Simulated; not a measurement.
Runs of the program on MnSe. It takes space group Fm-3m (No. 225, cubic). The conventional cell has a = 5.469 Å, b = 5.469 Å, c = 5.469 Å, α = 90.00°, β = 90.00°, γ = 90.00°. Around Se (site symmetry m-3m) lie 6 Mn at 2.73 Å. Mn (site symmetry m-3m) is surrounded by 6 Se at 2.73 Å. The cell is a database's computed one.

| task | level | spin | cell | k mesh | cutoff (eV) | smearing | points for each segment of the path | mesh quality | gap on the mesh (eV) | pressure (GPa) | moment (μB) | relaxed volume (Å³/atom) |
| --- | --- | --- | --- | --- | --- | --- | --- | --- | --- | --- | --- | --- |
| relaxation of cell and atoms | RPBE+D4 | collinear, ferromagnetic start | relaxed | 8 × 8 × 8 | 420 | fermi-dirac 0.05 eV | - | not flagged | - | 0.0 | 4.61 | 18.40 |
| single point | PBE | collinear, ferromagnetic start | as given | 8 × 8 × 8 | 420 | gaussian 0.026 eV | - | not flagged | none | -2.6 | 4.70 | - |
| band structure | PBE0 | collinear, ferromagnetic start | as given | 4 × 4 × 4 | 420 | fermi-dirac 0.05 eV | 4 | coarse | 1.71 | 1.3 | (a) | - |
| single point | PBE | collinear, ferromagnetic start | as given | 8 × 8 × 8 | 420 | gaussian 0.023 eV | - | not flagged | none | -2.6 | 4.70 | - |
| relaxation of cell and atoms | RPBE+D3(BJ) | collinear, ferromagnetic start | relaxed | 8 × 8 × 8 | 420 | fermi-dirac 0.05 eV | - | not flagged | none | 0.0 | (c) | 17.10 |
| band structure | r2SCAN | non-collinear, ferromagnetic start, SOC | as given | 6 × 6 × 6 | 500 | fermi-dirac 0.05 eV | 14 | not flagged | none | -0.1 | (b) | - |
| single point | PBE | collinear, ferromagnetic start | as given | 8 × 8 × 8 | 420 | gaussian 0.025 eV | - | not flagged | none | -2.6 | 4.70 | - |
| relaxation of cell and atoms | revPBE+D3(BJ) | collinear, ferromagnetic start | relaxed | 8 × 8 × 8 | 420 | fermi-dirac 0.05 eV | - | not flagged | none | 0.0 | 4.57 | (d) |

Alike in all rows: potentials or basis built-in PAW.

Q: Estimate the missing entries.

A: (a) 5.00; (b) 4.98; (c) 4.34; (d) 18.13.

Caveats: some runs use coarse meshes; a cell with one magnetic atom can't hold antiferromagnetic order, which such compounds often take; semilocal functionals often make such compounds metallic where correlation or magnetic order opens a gap, which also shifts bond lengths (some runs); the PAW data sets come from PBE, with cores solved anew for the run's functional, which leaves a small shift of forces and pressure (some runs); the plane-wave basis is chosen anew once the cell has moved, so the energies of steps on either side of that aren't comparable (some runs); the magnetic or orbital state may not be the lowest (some runs); pairwise dispersion overbinds metals, which lowers pressure and volume (some runs); the thresholds are loose for stress (some runs).

A k mesh can miss the band edges, and rows without SOC leave out spin-orbit coupling on Se.

A gap of «none» marks a metal or a gap under the smearing width.

Wall times with 2 atoms in the input: PBE single point (3 runs), 2.7 to 3.1 s each; revPBE+D3(BJ) cell relaxation, 13 s; RPBE+D4 cell relaxation, 15 s; RPBE+D3(BJ) cell relaxation, 56 s; r2SCAN band structure with spin-orbit coupling, 79 s; PBE0 band structure, 3.6 min. They ran on 2 threads of Arm Neoverse N1 or Arm Neoverse V1. Launch command: `dft run input.yaml --threads 2 --pin off --max-ram 5632MiB --backend cpu --events-out ev --progress --plain --runs-dir out`. The times give a sense of scale, and aren't a controlled comparison. The hosts were shared with other jobs. The program was a development build.
